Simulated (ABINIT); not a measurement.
# TaW (P1) in ABINIT: reference runs

Aim: a first look at TaW with PBE, on the cell as given.

Program: ABINIT 10.8.3 (patched build). These are calculated values, not measurements. Logs are shortened: lines on timing, memory, paths and dates and some standing lists are left out, and cuts for length are marked. The log counts tension as positive stress, the text compression.

### 1 The crystal as given

The typed cell holds 2 atoms: a = 2.816 Å, b = 2.816 Å, c = 4.521 Å, α = 90.00°, β = 90.00°, γ = 110.04°.

The cell comes from a database or a generator and needn't be the stable form of this composition.

### 2 Single point, PBE

Input file run.abi:

```
# Pseudopotentials
pp_dirpath "./"
pseudos "Ta.GGA_PBE-JTH.xml, W.GGA_PBE-JTH.xml"

# Structure
structure "poscar:POSCAR"
natom 2
chkprim 0
chksymtnons 0
tolsym 1.0e-6

# Plane-wave basis
ecut 19.0
pawecutdg 38.0
pawxcdev 0

# k points
kptopt 1
ngkpt 10 10 6
nshiftk 1
shiftk 0.0 0.0 0.0

# Exchange and correlation
ixc 11

# Bands and occupations
nband 18
occopt 3
tsmear 0.05 eV

# SCF cycle
nstep 100
tolvrs 1.0e-9

# Output
iomode 3
prtwf 0
prtden 0
prteig 0
prtebands 0
enunit 1
```

Input file POSCAR:

```
TaW
1.0
    1.6141287900     -2.3070255000      0.0000000000
    1.6141287900      2.3070255000      0.0000000000
    0.0000000000      0.0000000000      4.5213984100
Ta W
1 1
Direct
    0.0849310900      0.9834073800      0.9925515100  Ta
    0.4150689100      0.5165926200      0.5074484900  W
```

Potentials or basis: JTH PAW PBE v2.0.

Started as:

```
abinit run.abi > log 2>&1
```

run.abo:

```text
.Version 10.8.3 of ABINIT
 Symmetries : space group P1 (#  1); Bravais aP (primitive triclinic)
================================================================================
 Values of the parameters that define the memory need of the present run
     intxc =       0    ionmov =       0      iscf =      17    lmnmax =      18
     lnmax =       6     mgfft =      36  mpssoang =       3    mqgrid =    3001
     natom =       2  nloc_mem =       2    nspden =       1   nspinor =       1
    nsppol =       1      nsym =       1    n1xccc =       1    ntypat =       2
    occopt =       3   xclevel =       2
       mpw =         912          nfft =       20736          nkpt =         304
 PAW method is used; the additional fine FFT grid is defined by:
   mgfftf=        48    nfftf =     43200
================================================================================
================================================================================

--------------------------------------------------------------------------------
------------- Echo of variables that govern the present computation ------------
--------------------------------------------------------------------------------
 -outvars: echo values of preprocessed input variables --------
            acell      1.0000000000E+00  1.0000000000E+00  1.0000000000E+00 Bohr
              amu      1.80947900E+02  1.83850000E+02
          chkprim           0
      chksymtnons           0
             ecut      1.90000000E+01 Hartree
           enunit           1
                       outvar_i_n : Printing only first  50 k-points.
              ixc          11
                       outvar_i_n : Printing only first  50 k-points.
         kptrlatt       10    0    0      0   10    0      0    0    6
          kptrlen      5.12652282E+01
            natom           2
            nband          18
            ngfft          24      24      36
          ngfftdg          30      30      48
             nkpt         304
            nstep         100
             nsym           1
           ntypat           2
                       prtocc : prtvol=0, do not print more k-points.
           occopt           3
        pawecutdg      3.80000000E+01 Hartree
         pawxcdev           0
           prtden           0
        prtebands           0
           prteig           0
            prtwf           0
            rprim      3.0502613450E+00 -4.3596463605E+00  0.0000000000E+00
                       3.0502613450E+00  4.3596463605E+00  0.0000000000E+00
                       0.0000000000E+00  0.0000000000E+00  8.5442047010E+00
          spgroup           1
           tolsym      1.00000000E-06
           tolvrs      1.00000000E-09
           tsmear      1.83746611E-03 Hartree
            typat      1  2
           useylm           1
                       outvars : Printing only first  50 k-points.
           xangst      1.7244358819E+00  2.0728077122E+00  4.4877208192E+00
                       1.5038216981E+00  2.3421778782E-01  2.2943767958E+00
            xcart      3.2587115385E+00  3.9170388877E+00  8.4805632777E+00
                       2.8418111516E+00  4.4260747280E-01  4.3357437738E+00
             xred      8.4931090000E-02  9.8340738000E-01  9.9255151000E-01
                       4.1506891000E-01  5.1659262000E-01  5.0744849000E-01
            znucl       73.00000   74.00000

================================================================================

 chkinp: Checking input parameters for consistency.

================================================================================
== DATASET  1 ==================================================================

--- !DatasetInfo
iteration_state: {dtset: 1, }
dimensions: {natom: 2, nkpt: 304, mband: 18, nsppol: 1, nspinor: 1, nspden: 1, mpw: 912, }
cutoff_energies: {ecut:  19.0, pawecutdg:  38.0, }
electrons: {nelect:   2.70000000E+01, charge:   0.00000000E+00, occopt:   3.00000000E+00, tsmear:   1.83746611E-03, }
meta: {optdriver: 0, ionmov: 0, optcell: 0, iscf: 17, paral_kgb: 0, }
...

 Exchange-correlation functional for the present dataset will be:
  GGA: Perdew-Burke-Ernzerhof functional - ixc=11
  J.P.Perdew, K.Burke, M.Ernzerhof, PRL 77, 3865 (1996)

 Real(R)+Recip(G) space primitive vectors, cartesian coordinates (Bohr,Bohr^-1):
 R(1)=  3.0502613 -4.3596464  0.0000000  G(1)=  0.1639204 -0.1146882  0.0000000
 R(2)=  3.0502613  4.3596464  0.0000000  G(2)=  0.1639204  0.1146882  0.0000000
 R(3)=  0.0000000  0.0000000  8.5442047  G(3)=  0.0000000  0.0000000  0.1170384
 Unit cell volume ucvol=  2.2724271E+02 bohr^3
 Angles (23,13,12)=  9.00000000E+01  9.00000000E+01  1.10042268E+02 degrees

 Coarse grid specifications (used for wave-functions):

 getcut: wavevector=  0.0000  0.0000  0.0000  ngfft=  24  24  36
         ecut(hartree)=     19.000   => boxcut(ratio)=   2.14728

 Fine grid specifications (used for densities):

 getcut: wavevector=  0.0000  0.0000  0.0000  ngfft=  30  30  48
         ecut(hartree)=     38.000   => boxcut(ratio)=   2.02448

--- Pseudopotential description ------------------------------------------------
- pspini: atom type   1  psp file is ./Ta.GGA_PBE-JTH.xml
 Pseudopotential format is: paw10
 basis_size (lnmax)=  6 (lmn_size= 18), orbitals=   0   0   1   1   2   2
 Spheres core radius: rc_sph= 2.41973345
 Shapefunction is SIN type: shapef(r)=[sin(pi*r/rshp)/(pi*r/rshp)]**2
 Radius for shape functions =  2.11065461
 Compensation charge density is not taken into account in XC energy/potential

- pspini: atom type   2  psp file is ./W.GGA_PBE-JTH.xml
 Pseudopotential format is: paw10
 basis_size (lnmax)=  6 (lmn_size= 18), orbitals=   0   0   1   1   2   2
 Spheres core radius: rc_sph= 2.41188978
 Shapefunction is BESSEL type: shapef(r,l)=aa(1,l)*jl(q(1,l)*r)+aa(2,l)*jl(q(2,l)*r)
 Radius for shape functions =  2.10354610
 Compensation charge density is not taken into account in XC energy/potential

   3.34750511E+03                                ecore*ucvol(ha*bohr**3)
--------------------------------------------------------------------------------

[... 7 lines left out ...]

     iter   Etot(hartree)      deltaE(h)  residm     nres2
 ETOT  1  -123.51208492137    -1.235E+02 1.142E+01 6.301E+00
 ETOT  2  -128.02464310104    -4.513E+00 1.365E-01 6.906E+00
 ETOT  3  -127.99305862860     3.158E-02 6.332E-02 2.004E+00
 ETOT  4  -127.98210781782     1.095E-02 3.094E-02 3.167E-01
 ETOT  5  -127.98104188097     1.066E-03 1.578E-02 1.683E-02
 ETOT  6  -127.98117389701    -1.320E-04 8.393E-03 1.941E-03
 ETOT  7  -127.98117138708     2.510E-06 4.693E-03 7.342E-05
 ETOT  8  -127.98117213652    -7.494E-07 6.064E-03 1.309E-05
 ETOT  9  -127.98117212967     6.849E-09 2.497E-03 6.249E-07
 ETOT 10  -127.98117212853     1.145E-09 4.604E-03 1.313E-08
 ETOT 11  -127.98117212883    -3.007E-10 1.272E-03 1.104E-09
 ETOT 12  -127.98117212883    -5.173E-12 2.956E-03 5.528E-11

 At SCF step   12       nres2   =  5.53E-11 < tolvrs=  1.00E-09 =>converged.

 Cartesian components of stress tensor (hartree/bohr^3)
  sigma(1 1)= -2.55145461E-04  sigma(3 2)= -6.10849784E-05
  sigma(2 2)=  4.24243865E-05  sigma(3 1)=  1.08224991E-05
  sigma(3 3)= -6.96511468E-04  sigma(2 1)= -1.50417934E-04

--- !ResultsGS
iteration_state: {dtset: 1, }
comment   : Summary of ground state results
lattice_vectors:
- [  3.0502613,  -4.3596464,   0.0000000, ]
- [  3.0502613,   4.3596464,   0.0000000, ]
- [  0.0000000,   0.0000000,   8.5442047, ]
lattice_lengths: [   5.32077,    5.32077,    8.54420, ]
lattice_angles: [ 90.000,  90.000, 110.042, ] # degrees, (23, 13, 12)
lattice_volume:   2.2724271E+02
convergence: {deltae: -5.173E-12, res2:  5.528E-11, residm:  2.956E-03, diffor: null, }
etotal    :  -1.27981172E+02
entropy   :   0.00000000E+00
fermie    :   1.90791903E-01
cartesian_stress_tensor: # hartree/bohr^3
- [ -2.55145461E-04,  -1.50417934E-04,   1.08224991E-05, ]
- [ -1.50417934E-04,   4.24243865E-05,  -6.10849784E-05, ]
- [  1.08224991E-05,  -6.10849784E-05,  -6.96511468E-04, ]
pressure_GPa:   8.9168E+00
xred      :
- [  8.4931E-02,   9.8341E-01,   9.9255E-01, Ta]
- [  4.1507E-01,   5.1659E-01,   5.0745E-01,  W]
cartesian_forces: # hartree/bohr
- [ -2.06185946E-02,   3.12292872E-02,   1.98124119E-02, ]
- [  2.06185946E-02,  -3.12292872E-02,  -1.98124119E-02, ]
force_length_stats: {min:   4.23429627E-02, max:   4.23429627E-02, mean:   4.23429627E-02, }
...

 Integrated electronic density in atomic spheres:
 ------------------------------------------------
 Atom  Sphere_radius  Integrated_density
    1        2.41973         10.72388144
    2        2.41189         11.71991848

================================================================================

 ----iterations are completed or convergence reached----

 Mean square residual over all n,k,spin=   33.625E-07; max=  29.555E-04
 reduced coordinates (array xred) for    2 atoms
       0.084931090000      0.983407380000      0.992551510000
       0.415068910000      0.516592620000      0.507448490000
 rms dE/dt=  1.5667E-01; max dE/dt=  1.9905E-01; dE/dt below (all hartree)
    1       0.199045278589     -0.073247163593     -0.169439784887
    2      -0.199036222022      0.073265928489      0.169122821112

 cartesian coordinates (angstrom) at end:
    1      1.72443588189155     2.07280771217539     4.48772081915710
    2      1.50382169810845     0.23421778782460     2.29437679584290

 cartesian forces (hartree/bohr) at end:
    1     -0.02061859461143     0.03122928717503     0.01981241191232
    2      0.02061859461143    -0.03122928717503    -0.01981241191232
 frms,max,avg= 2.4446721E-02 3.1229287E-02  -2.280E-06 -5.567E-07  1.855E-05 h/b

 cartesian forces (eV/Angstrom) at end:
    1     -1.06025076409478     1.60587451344093     1.01879518291492
    2      1.06025076409478    -1.60587451344093    -1.01879518291492
 frms,max,avg= 1.2571009E+00 1.6058745E+00  -1.173E-04 -2.863E-05  9.538E-04 e/A
 length scales=  1.000000000000  1.000000000000  1.000000000000 bohr
              =  0.529177210544  0.529177210544  0.529177210544 angstroms
 Fermi (or HOMO) energy (eV) =   5.19171   Average Vxc (eV)= -12.92031
 Eigenvalues (   eV  ) for nkpt= 304  k points:
 kpt#   1, nband= 18, wtk=  0.00167, kpt=  0.0000  0.0000  0.0000 (reduced coord)
 -68.47227  -62.13043  -32.81986  -32.41408  -32.24300  -28.62226  -28.26095  -28.04812
  -3.53895   -0.04317    2.87287    4.56096    5.33131    5.57502    6.67169    7.25725
   7.53008    8.54110
 prteigrs : prtvol=0 or 1, do not print more k-points.

--- !EnergyTerms
iteration_state     : {dtset: 1, }
comment             : Components of total free energy in Hartree
kinetic             :  1.28979502302368E+01
hartree             :  1.82360727645197E+01
xc                  : -1.58443218577830E+01
Ewald energy        : -1.08510619948393E+02
psp_core            :  1.47309682886481E+01
local_psp           : -3.66803953595290E+01
PAW spherical_terms : -1.28102765150530E+01
internal            : -1.27980622397353E+02
'-kT*entropy'       : -5.46468503862933E-04
total_energy        : -1.27981168865857E+02
total_energy_eV     : -3.48254501822096E+03
...

--- !EnergyTermsDC
iteration_state     : {dtset: 1, }
comment             : '"Double-counting" decomposition of free energy'
band_energy         : -2.21079834365588E+01
Ewald energy        : -1.08510619948393E+02
psp_core            :  1.47309682886481E+01
xc_dc               : -2.57999209844812E+01
PAW spherical_terms :  1.37069304204570E+01
internal            : -1.27980625660328E+02
'-kT*entropy'       : -5.46468503862933E-04
total_energy_dc     : -1.27981172128832E+02
total_energy_dc_eV  : -3.48254510701102E+03
...

--- !EnergyTermsWithPAWCore
iteration_state     : {dtset: 1, }
comment             : 'Components of total free energy, including PAW core contributions'
Total energy        : -3.17478259910259E+04
Total energy DC     : -3.17478259942889E+04
Total energy (eV)   : -8.63902355512000E+05
Total energy DC (eV): -8.63902355600790E+05
...

 Cartesian components of stress tensor (hartree/bohr^3)
  sigma(1 1)= -2.55145461E-04  sigma(3 2)= -6.10849784E-05
  sigma(2 2)=  4.24243865E-05  sigma(3 1)=  1.08224991E-05
  sigma(3 3)= -6.96511468E-04  sigma(2 1)= -1.50417934E-04

-Cartesian components of stress tensor (GPa)         [Pressure=  8.9168E+00 GPa]
- sigma(1 1)= -7.50663863E+00  sigma(3 2)= -1.79718211E+00
- sigma(2 2)=  1.24816854E+00  sigma(3 1)=  3.18408916E-01
- sigma(3 3)= -2.04920749E+01  sigma(2 1)= -4.42544842E+00

== END DATASET(S) ==============================================================
================================================================================

 -outvars: echo values of variables after computation  --------
            acell      1.0000000000E+00  1.0000000000E+00  1.0000000000E+00 Bohr
           etotal     -1.2798117213E+02
            fcart     -2.0618594611E-02  3.1229287175E-02  1.9812411912E-02
                       2.0618594611E-02 -3.1229287175E-02 -1.9812411912E-02
            rprim      3.0502613450E+00 -4.3596463605E+00  0.0000000000E+00
                       3.0502613450E+00  4.3596463605E+00  0.0000000000E+00
                       0.0000000000E+00  0.0000000000E+00  8.5442047010E+00
           strten     -2.5514546109E-04  4.2424386520E-05 -6.9651146823E-04
                      -6.1084978434E-05  1.0822499085E-05 -1.5041793435E-04
           xangst      1.7244358819E+00  2.0728077122E+00  4.4877208192E+00
                       1.5038216981E+00  2.3421778782E-01  2.2943767958E+00
             xred      8.4931090000E-02  9.8340738000E-01  9.9255151000E-01
                       4.1506891000E-01  5.1659262000E-01  5.0744849000E-01
 Calculation completed.
```

It took 2.7 min on 1 thread of Arm Neoverse V1, shared host; peak memory 0.25 GiB.

Results:

```yaml
Free_energy: -3482.5451 eV
Pressure: 8.9 GPa
Largest_force: 2.177 eV/Å
Band_gap_on_the_k_mesh: none (metal or under the smearing width)
Valence_electrons_inside_the_program's_atomic_spheres: Ta 10.72; W 11.72
```

Forces in eV/Å, atoms in the order of the input:
```
Ta  -1.060  1.606  1.019
W    1.060 -1.606 -1.019
```

Caveat: forces of over 1 eV/Å show positions far from the minimum, so gaps and moduli don't describe the material at rest. The run has no spin-orbit coupling, so splittings on Ta, W are missing.
